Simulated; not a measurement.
Crystal: BiO.

```xyz
2
Lattice="1.9999 1.1546 3.1223 -1.9999 1.1546 3.1223 0.0000 -2.3093 3.1223" Properties=species:S:1:pos:R:3 pbc="T T T"
Bi    0.0000    0.0000    0.0681
O     0.0000    0.0000    2.5078
```

The cell comes from a database or a generator and needn't be the stable form of this composition.

```yaml
Program: an electronic-structure code
Task: single point
Functional: PBEsol
Potentials_or_basis: built-in PAW
Cutoff: "420 eV (not typed: the program's choice for these potentials)"
k_mesh: 8 × 8 × 8
Occupations: fermi-dirac, width 0.05 eV
Spin: no spin polarisation
```

On this cell: pressure -2.9 GPa; largest force 0.035 eV/Å; band gap on the k mesh none (metal or under the smearing width).

The same run follows on a disturbed copy (atoms moved at random, drawn with an rms of 0.05 Å):

```
CELL_PARAMETERS angstrom
1.99990 1.15464 3.12233
-1.99990 1.15464 3.12233
0.00000 -2.30928 3.12233
ATOMIC_POSITIONS crystal
Bi 0.01275 0.01341 0.99617
O 0.26991 0.27340 0.26041
```

Problem. What does the disturbed cell give?

Solution. The energy (extrapolated to zero smearing) moves by +0.1 meV/atom; pressure -2.9 GPa; largest force 0.039 eV/Å; band gap on the k mesh none (metal or under the smearing width).

Forces on the atoms (eV/Å):
```
Bi  -0.006 -0.014  0.035
O    0.006  0.014 -0.035
```

Stress tensor (GPa, compression positive):
```
-3.02 -0.03 -0.04
-0.03 -2.89 -0.09
-0.04 -0.09 -2.82
```

Caveats: spin-orbit coupling is left out, which moves the levels of the heavy elements; an odd number of electrons without spin polarisation forces a metal; a magnetic or distorted state may lie lower; the PAW data sets come from PBE, with cores solved anew for the run's functional, which leaves a small shift of forces and pressure.

Of two timed runs behind this (PBEsol single point; inputs of 2 atoms), the shorter took 3.5 s of wall time and the longer 19 s, on one thread of Intel Xeon at 2.3 GHz. Launch command: `dft run input.yaml --threads 1 --pin off --max-ram 3584MiB --backend cpu --events-out ev --progress --plain --runs-dir out`. The hosts were shared, so the times are rough. The program was a development build.
